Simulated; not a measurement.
## Ti2AlC: energy along a strain

Ti2AlC, P6_3/mmc, a = 3.038 Å, c = 13.637 Å. The structure is a Materials Project entry; whether it is the stable form wasn't checked. The program: PBEsol, PAW, 420 eV, Γ-centred 18×18×4 mesh on 8 atoms, Gaussian smearing 0.15 eV; no spin polarisation. Cell vectors (Å): 3.038 0.000 0.000; -1.519 2.631 0.000; 0.000 0.000 13.637. The cell is strained by x per cent times the pattern (0 0 0 1 0 0) in the order xx yy zz yz xz xy (engineering shears), with fractional coordinates held. y is the free energy over the start, V0 = 13.624 Å³/atom. Symmetry makes y even in x.

| x (%) | y (meV/atom) |
| --- | --- |
| -6.00 | 23.93 |
| -3.00 | 5.98 |
| 0.00 | 0.00 |
| 0.75 | 0.37 |
| 1.50 | 1.49 |
| 2.25 | 3.36 |
| 3.75 | ? |
| 4.50 | 13.45 |
| 5.25 | 18.32 |

Problem. Fit y = c2 x² + c4 x⁴ to the other rows, get the stiffness along the pattern, and predict the missing energy.

Solution. Least squares on the rows shown. y = 0.66385 x² + 2.5108×10⁻⁵ x⁴. The clamped-ion stiffness p·C·p = 2 × 6.639 eV × 160.2 / 13.624 Å³ = 156 GPa, which is C44 in these axes. At x = 3.75 the fit asked for gives 9.34 meV/atom. The run gave 9.34 meV/atom, the same to the digits shown.

Cost: 9 runs of about 4.5 core-minutes in all, on AMD EPYC 9R45 (Zen 5) (shared hosts).

The energy is almost purely harmonic over the whole range. Even at -6.00 % the quartic term adds only a few units in the last printed digit, so its positive sign is weak evidence of stiffening. The match at 3.75 % is an interpolation and confirms a smooth curve rather than the anharmonicity.

The resistance to this shear comes largely from directional Ti d–C p bonds in the carbide layers, with softer Ti–Al bonding between them. A uniform shear forces both kinds of layer to share the strain. Symmetry, however, lets the Ti planes slide within the basal plane relative to C and Al, which would probably shift strain towards the weaker Ti–Al contacts. The 156 GPa is therefore an upper bound on the relaxed C44 within the same functional, and it does lie above the values usually reported for this compound, most likely because that sliding is missing. The smooth rise says nothing about the ease of basal slip, which depends on localised displacement between layers and on dislocations.
